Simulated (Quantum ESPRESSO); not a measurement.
The system is MnAu.

```
Au Mn
1.0
     3.20776    0.00000    0.00000
     0.00000    3.20776    0.00000
     0.00000    0.00000    3.20776
Au Mn
1 1
Cartesian
  0.0000 0.0000 0.0000
  1.6039 1.6039 1.6039
```

The cell comes from a database or a generator and needn't be the stable form of this composition.

Base run:

- Program: Quantum ESPRESSO 7.5
- Functional: PBEsol
- Potentials or basis: GBRV 1.5 PBEsol
- Cutoff: 612 eV
- Density cutoff: 4898 eV
- k mesh: 8 × 8 × 8
- Occupations: fermi-dirac, width 0.05 eV
- Spin: collinear spin, ferromagnetic start
- Starting moments: [0.0, 4.0] μB
- Hubbard terms: Au d U = 2 eV, Mn d U = 2 eV

Its results: band gap on the k mesh none (metal or under the smearing width); pressure 1.0 GPa; net moment 4.45 μB per cell; site moments Au +0.06; Mn +4.25 μB.

Problem. After a change of settings the same cell gave: band gap on the k mesh none (metal or under the smearing width); pressure 11.5 GPa; net moment 4.75 μB per cell; site moments Au +0.02; Mn +4.56 μB. Which change was it?
A. hubbard terms from Au d U = 2 eV, Mn d U = 2 eV to Au d U = 3 eV, Mn d U = 3 eV
B. hubbard terms from Au d U = 2 eV, Mn d U = 2 eV to Au d U = 6 eV, Mn d U = 6 eV
C. hubbard terms from Au d U = 2 eV, Mn d U = 2 eV to none

Solution. B.

Caveats: the U is typed as a test and isn't derived for this compound.

Wall times with 2 atoms in the input: PBEsol single point, 14 s; PBEsol+U single point (7 runs), 10 to 15 s each. They ran on 2 MPI ranks of AMD EPYC 9R45 (Zen 5). The times give a sense of scale, and aren't a controlled comparison. The hosts were shared, so the times are rough.
